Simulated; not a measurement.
Settings compared: CaGaSiH

Launch command:

```bash
dft run input.yaml --threads 1 --pin off --max-ram 2560MiB --backend cpu --events-out ev --progress --plain --runs-dir out
```

Input:

```yaml
crystal:
  lattice:
    - [4.091294, 0.0, 0.0]
    - [-2.045647, 3.543168, 0.0]
    - [0.0, 0.0, 4.763026]
  atoms:
    - { symbol: H, position: [0.6667, 0.3333, 0.925] }
    - { symbol: Si, position: [0.3333, 0.6667, 0.4337] }
    - { symbol: Ga, position: [0.6667, 0.3333, 0.5568] }
    - { symbol: Ca, position: [0.0, 0.0, 0.0] }
  symmetry: { tolerance: 0.0003 }
kpoints:
  mp_grid: { grid: [5, 5, 4], shift: [0, 0, 0] }
magnetization:
  spin_polarized: false
scf:
  occupations: { method: fermi_dirac }
hamiltonian:
  pseudopotentials: { kind: paw }
  xc: r2scan
basis:
  ecutwfc: 500
output:
  forces: true
  stress: true
  eigenvalues: true
  write_density: true
  write_potential: true
  elf: true
  volumetric_format: npy
```

Origin of the cell: a database entry, scaled a little.

The smearing width isn't typed, so it takes its default of 0.1 eV.

Output of this run (shortened):

```
SCF iter   1: F=—  HF=-6268.713386 eV  Δρ=7.13e-3  dr2=3.77e-2  dr2_τ=1.11e-2
SCF iter   2: F=—  HF=-6268.763392 eV  Δρ=2.99e-3  dr2=8.09e-3  dr2_τ=1.24e-4
SCF iter   3: F=—  HF=-6268.762201 eV  Δρ=1.80e-3  dr2=2.52e-3  dr2_τ=4.23e-5
SCF iter   4: F=—  HF=-6268.762144 eV  Δρ=3.74e-4  dr2=9.03e-5  dr2_τ=7.82e-6
SCF iter   5: F=—  HF=-6268.762171 eV  Δρ=9.39e-5  dr2=9.07e-6  dr2_τ=2.28e-7
SCF iter   6: F=—  HF=-6268.762174 eV  Δρ=2.13e-5  dr2=3.60e-7  dr2_τ=1.17e-8
SCF iter   7: F=-6268.762174 eV  HF=-6268.762174 eV  Δρ=5.34e-6  dr2=2.18e-8  dr2_τ=4.43e-10
SCF 1 converged in 7 iterations: F = -6268.762174 eV  dr2 = 2.18e-8
SCF converged after 7 iterations
Free energy (F): -6268.762174 eV
Harris-Foulkes:  -6268.762174 eV  (|F-HF|=1.44e-8)
Internal energy: -6268.760024 eV  (E = F + TS)
E sigma→0 (E₀):  -6268.761099 eV
Entropy (-TS):   -0.002150 eV (-0.538 meV/atom)
Fermi energy:    8.147449 eV
--- Per-component energies (eV) ---
  E_band       = -205.804275
  E_kinetic    = 447.191302
  E_local      = -2900.444542  (includes V_loc(G=0)·N_el)
  E_nonlocal   = 514.725538
  E_hartree    = 1259.232814
  E_xc         = -260.456337
  E_vxc        = -316.770935  (∫ρ·V_xc dr)
  E_paw        = -3385.871319  (= ΣΔE_a)
  E_vpaw       = -486.283983  (= ΣTr[D̂ρ^β])
  E_aug_tail   = -0.000480  (compensation charges beyond the density's cutoff)
  E_vtau       = 17.313208  (kinetic-family band-sum trace: ∫τ·v_τ [+ j·A + Jᵃ·Aᵃ] dr)
  E_ewald      = -1942.186832
  E_core_change = -0.950168  (= ΣΔE_core)
  E_smearing   = -0.002150  (= −TS)
  Σ components = -6268.762174   (vs F -6268.762174, Δ=0.00e0)
--- Forces (eV/Å), atoms counted from 1 ---
  atom   1  H     -0.000000     0.000000    -0.141690
  atom   2  Si    -0.000000     0.000000     0.115355
  atom   3  Ga     0.000000    -0.000000     0.043618
  atom   4  Ca     0.000000    -0.000000    -0.017282
  max |Σ_I F_I| component: 1.79e-7 eV/Å
--- Stress (GPa, compression-positive) ---
       -1.211427      -0.000000       0.000000
       -0.000000      -1.211427      -0.000000
        0.000000      -0.000000      -1.018267
  P = ⅓ Tr σ = -1.1470 GPa (-11.470 kbar)
```

The same input was run again with these changes:

1. `kpoints.mp_grid.shift` [0, 0, 0] → [0.5, 0.5, 0.5]
2. `crystal.symmetry` { tolerance: 0.0003 } → { detect: false }; `kpoints.mp_grid.grid` [5, 5, 4] → [3, 3, 3]; `hamiltonian.xc` r2scan → rpbe
3. `scf.occupations.width` default → 0.025; `basis.ecutwfc` 500 → "800 eV"
4. `hamiltonian.hubbard` default → { sites: [{ species: Si, l: p, u_eff: 20.0 }] }; `scf.max_iter` default → 60

| run | end | SCF iterations | P (GPa) | max force component (eV/Å) | moment (μB) | ΔE(σ→0) (meV/atom) |
| --- | --- | --- | --- | --- | --- | --- |
| base | converged | 7 | -1.15 | 0.142 | – | 0 |
| 1 | converged | 7 | -1.12 | 0.145 | – | -11.38 |
| 2 | converged | 6 | 2.26 | 0.064 | – | – |
| 3 | converged | 7 | -1.15 | 0.142 | – | -1.14 |
| 4 | converged | 15 | 4.23 | 1.298 | – | – |

Energies are compared only where functional, datasets, charge and starting cell are the same.

Not properties of the system: run 2 (too coarse or loose: `kpoints.mp_grid.grid` = [3, 3, 3]), run 4 (an enormous U).

Run 1: the k mesh keeps only part of the crystal's symmetry.
Run 2: forces of this functional can be a tenth off on datasets made under PBE.
Run 4: the k mesh is coarse if the cell is a metal.

Time of the base run: 4 s on 1 thread of Intel(R) Xeon(R) 6975P-C (Granite Rapids) (shared host), peak memory 0.5 GiB, from the program's own first density.
